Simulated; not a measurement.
CuO:

```xyz
4
Lattice="1.9910 -2.1536 0.0000 1.9910 2.1536 0.0000 0.0000 0.0000 5.1559" Properties=species:S:1:pos:R:3 pbc="T T T"
Cu    0.9955   -1.0768    0.0000
Cu    0.9955    1.0768    2.5780
O     1.9910    0.0000    1.2890
O     1.9910    0.0000    3.8669
```

Measurements of this composition are mostly on another form, of space group No. 15.

Program: an electronic-structure code. Alike in all runs: potentials or basis all-electron LAPW, scalar-relativistic; no spin polarisation; cell as given; basis error allowed 0.002 eV/atom.

Q: Order these runs on this cell by their pressure, lowest first.
A. level PBEsol+U; U Cu d U = 6 eV; k mesh 9 × 9 × 5; cutoff (eV) 406; smearing fermi-dirac 0.05 eV; mesh quality not flagged
B. level PBEsol; k mesh 5 × 5 × 3; cutoff (eV) 406; smearing fermi-dirac 0.03 eV; mesh quality coarse
C. level LDA; k mesh 9 × 9 × 5; cutoff (eV) 405; smearing fermi-dirac 0.05 eV; mesh quality not flagged

A: C (-12.0 GPa), B (-6.3 GPa), A (-2.7 GPa).

Caveats: some runs use coarse meshes; the run has no spin polarisation; the k mesh is thin for a metal, which can move the energy by tens of meV per atom (some runs); U is the effective U less J, on atomic orbitals that reach past the spheres (some runs); U without spin polarisation on a metal has little footing (some runs).

Not every run made on this cell is shown here.

Cost: 3 timed runs behind this (inputs of 4 atoms) took 2.4 to 30 s of wall time each, on 2 threads of AMD EPYC 9R45 (Zen 5) or Arm Neoverse V2. Among them: PBEsol single point, 2.4 s; LDA band structure, 30 s. This isn't a like-for-like benchmark. The hosts were shared, and the program was a development build.
